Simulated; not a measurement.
**GaBO₃ single point**

Input file of the program:

```yaml
crystal:
  lattice:
    - [2.315544, 4.010634, 0.0]
    - [-2.315544, 4.010634, 0.0]
    - [0.0, -2.673756, 4.792936]
  atoms:
    - { symbol: Ga, position: [0.0, 0.0, 0.0] }
    - { symbol: Ga, position: [0.5, 0.5, 0.5] }
    - { symbol: B, position: [0.25, 0.25, 0.75] }
    - { symbol: B, position: [0.75, 0.75, 0.25] }
    - { symbol: O, position: [0.55201, 0.25, 0.75] }
    - { symbol: O, position: [0.94799, 0.55201, 0.75] }
    - { symbol: O, position: [0.25, 0.94799, 0.75] }
    - { symbol: O, position: [0.44799, 0.75, 0.25] }
    - { symbol: O, position: [0.05201, 0.44799, 0.25] }
    - { symbol: O, position: [0.75, 0.05201, 0.25] }
  symmetry: { tolerance: 0.0003 }
kpoints:
  mp_grid: { grid: [7, 7, 7], shift: [0, 0, 0] }
  band_path:
    path:
      - [0.0, 0.0, 0.0]
      - [0.0, 0.0, 0.5]
      - [0.28146651, -0.28146651, 0.5]
      - [0.28146651, -0.43706698, 0.21853349]
      - [0.5, 0.0, 0.0]
      - [0.0, 0.0, 0.0]
      - [0.35926675, -0.35926675, 0.0]
      - [0.28146651, -0.35926675, 0.35926675]
      - [0.0, -0.5, 0.5]
      - [0.0, 0.0, 0.0]
    npoints: 6
magnetization:
  spin_polarized: false
scf:
  occupations: { method: gaussian, width: 0.0528 }
  lower_state_search: "off"
  max_iter: 200
hamiltonian:
  pseudopotentials: { kind: paw }
  xc: r2scan
basis:
  ecutwfc: 500
  fft_grid_basis: typed
output:
  forces: true
  stress: true
  eigenvalues: true
  bader: true
  populations: true
  elf: true
  write_potential: true
  volumetric_format: npy
  dos:
    e_range: [-12, 8]
    de: 0.05
    projected: { site_lists: { B: [B], Ga: [Ga], O: [O] } }
checkpoint:
  read: saved_state
```

The run starts from an earlier solution of this cell. 

Output (shortened):

```
SCF iter   1: F=-11312.8625 eV  Δρ=1.48e-3  dr2=6.19e-4  dr2_τ=7.99e-4
SCF iter   2: F=-11312.8628 eV  Δρ=6.55e-4  dr2=5.60e-5  dr2_τ=1.02e-4
SCF iter   3: F=-11312.8628 eV  Δρ=2.72e-4  dr2=1.44e-5  dr2_τ=1.48e-5
SCF iter   4: F=-11312.8628 eV  Δρ=3.71e-5  dr2=7.77e-7  dr2_τ=8.31e-8
SCF iter   5: F=-11312.8628 eV  Δρ=2.58e-5  dr2=1.47e-7  dr2_τ=1.42e-7
SCF iter   6: F=-11312.8628 eV  Δρ=2.25e-6  dr2=2.69e-9  dr2_τ=4.76e-10
Free energy (F): -11312.8628 eV
Harris-Foulkes:  -11312.8628 eV  (|F-HF|=9.99e-10)
Internal energy: -11312.8628 eV  (E = F + TS)
E sigma→0 (E₀):  -11312.8628 eV
Fermi energy:    9.0979 eV
--- Per-component energies (eV) ---
  E_band       = -141.0707
  E_kinetic    = 1389.8867
  E_local      = -5625.9759  (includes V_loc(G=0)·N_el)
  E_nonlocal   = 1183.2952
  E_hartree    = 2406.7251
  E_xc         = -621.1633
  E_vxc        = -826.3868  (∫ρ·V_xc dr)
  E_paw        = -5156.4969  (= ΣΔE_a)
  E_vpaw       = -1125.6038  (= ΣTr[D̂ρ^β])
  E_aug_tail   = 0.0062  (compensation charges beyond the density's cutoff)
  E_vtau       = 50.2568  (kinetic-family band-sum trace: ∫τ·v_τ [+ j·A + Jᵃ·Aᵃ] dr)
  E_ewald      = -4887.6052
  E_core_change = -1.5347  (= ΣΔE_core)
  E_smearing   =  0.0000  (= −TS)
--- Stress (GPa, compression-positive) ---
      -11.6875       0.0000       0.0000
        0.0000     -11.6875       0.0000
        0.0000       0.0000      -5.3533
  P = ⅓ Tr σ = -9.5761 GPa (-95.761 kbar)
--- Löwdin populations: 10 sites ---
  site symbol       q [e]
     0     Ga     11.8624
     1     Ga     11.8624
     2      B      2.3345
     3      B      2.3345
     4      O      6.5497
     5      O      6.5497
     6      O      6.5497
     7      O      6.5497
     8      O      6.5497
     9      O      6.5497
  spilling = 0.0045 (of n_electrons = 68.0000)
--- Bader charges: 10 sites ---
  site symbol  charge [e]  shift [e]
     0     Ga      2.0628     0.0104
     1     Ga      2.0628     0.0104
     2      B      2.4164     0.0005
     3      B      2.4163     0.0005
     4      O     -1.4930     0.0033
     5      O     -1.4930     0.0033
     6      O     -1.4931     0.0033
     7      O     -1.4930     0.0033
     8      O     -1.4930     0.0033
     9      O     -1.4930     0.0033
```

Origin: a database entry at a rescaled volume.

The run behind this (10 atoms in its input) took 2.1 min (wall time) on one thread (processor not recorded). The program was a development build.
